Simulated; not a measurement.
Fe3S4: constraining the magnetisation

System: Fe3S4, the coordinates of a database entry, unrelaxed (space group R-3m); the cell holds 7 atoms. Forces or pressure are large there, so the entry is far from the computed equilibrium and may be faulty or of a sample under other conditions, or the chosen U doesn't suit it. Source: COD entry 9000077; the sample's temperature and pressure aren't taken into account, and it need not be the stable phase.

```
Fe S
1.0
     1.73500    1.00170   11.50000
    -1.73500    1.00170   11.50000
     0.00000   -2.00341   11.50000
Fe S
3 4
Direct
  0.50000 0.50000 0.50000
  0.41710 0.41710 0.41710
  0.58290 0.58290 0.58290
  0.28880 0.28880 0.28880
  0.71120 0.71120 0.71120
  0.12700 0.12700 0.12700
  0.87300 0.87300 0.87300
```

Atoms are numbered from 1 in the order listed.

Computed with an electronic-structure code, DFT, LDA+U, PAW, plane waves, scalar-relativistic.

* Hubbard term (Dudarev form): U − J = 4.2 eV on Fe d, on Löwdin-orthonormalised all-electron atomic orbitals
* Plane-wave cutoff: 420 eV
* k-point mesh: 5×5×5 (Γ-centred)
* Occupations: Fermi–Dirac smearing, 0.05 eV

Site moments are integrals over atomic spheres and don't add up to the total.

A static U favours moments and orbital order; the result depends on U and need not be the measured state.

For a metal this mesh leaves errors of several meV/atom.

The total moment of the cell is held fixed (separate Fermi levels for the two spins), shared at the start among the Fe atoms with one sign; no search for lower states follows. Energies are free energies per cell above the lowest run, the runs with a free moment included. Each row is one local solution, which need not be the lowest state at that M. The run at M = 0 starts without moments and gives the spin-unpolarised solution; a state with cancelling moments wasn't tried, and may lie lower. The program warns that the SCF threshold is loose for stress, so pressures can be off by 0.1 GPa or more.

The run at M = 8.41 μB took 55 s on 2 threads of Arm Neoverse N1 (shared host), peak memory 0.48 GiB.

```tsv
fixed M (μB/cell)	F − F(lowest) (meV/cell)	moments of Fe1 Fe2 Fe3 S4 S5 S6 S7 (μB)	absolute moment (μB)	pressure (GPa)
0.00	3431	0.00 0.00 0.00 0.00 0.00 0.00 0.00	0.00	-20.9
2.10	1403	-0.13 1.78 1.78 -0.45 -0.45 -0.09 -0.09	5.53	-16.4
4.20	921	2.09 1.86 1.86 -0.47 -0.47 -0.22 -0.22	7.97	-13.2
6.30	882	2.16 2.59 2.59 -0.33 -0.33 -0.18 -0.18	9.06	-10.4
8.41	566	2.32 3.13 3.10 -0.14 -0.13 -0.07 -0.08	9.54	-7.9
10.51	0	3.40 3.25 3.25 -0.11 -0.11 0.14 0.14	11.08	-2.6
12.61	248	3.35 3.60 3.60 0.28 0.28 0.23 0.23	12.61	0.1
14.71	1791	3.58 3.82 3.82 0.56 0.56 0.38 0.38	14.71	4.3
16.81	7020	4.10 3.95 3.95 0.64 0.64 0.58 0.58	16.81	9.7
```

The lowest fixed-moment run is the one at M = 10.51 μB (0 meV). With the constraint released: “parallel moments, free total moment [Fe1 4.00, Fe2 4.00, Fe3 4.00 μB]” ends at 12.80 μB, 244 meV; “parallel moments scaled by 0.1, free total moment [Fe1 0.40, Fe2 0.40, Fe3 0.40 μB]” ends at 2.03 μB, 1401 meV (read as a possible saddle point). Even the best free run lies above a fixed-moment row, so it stopped in a local solution. No free run was started from opposed moments. At M = 2.10, 4.20 μB the absolute moment far exceeds M, as opposite spins partly cancel within or between atoms, so the M = 0 row needn't join the others. The run at M = 2.10 μB reads as a possible saddle point, so a lower state may exist there.
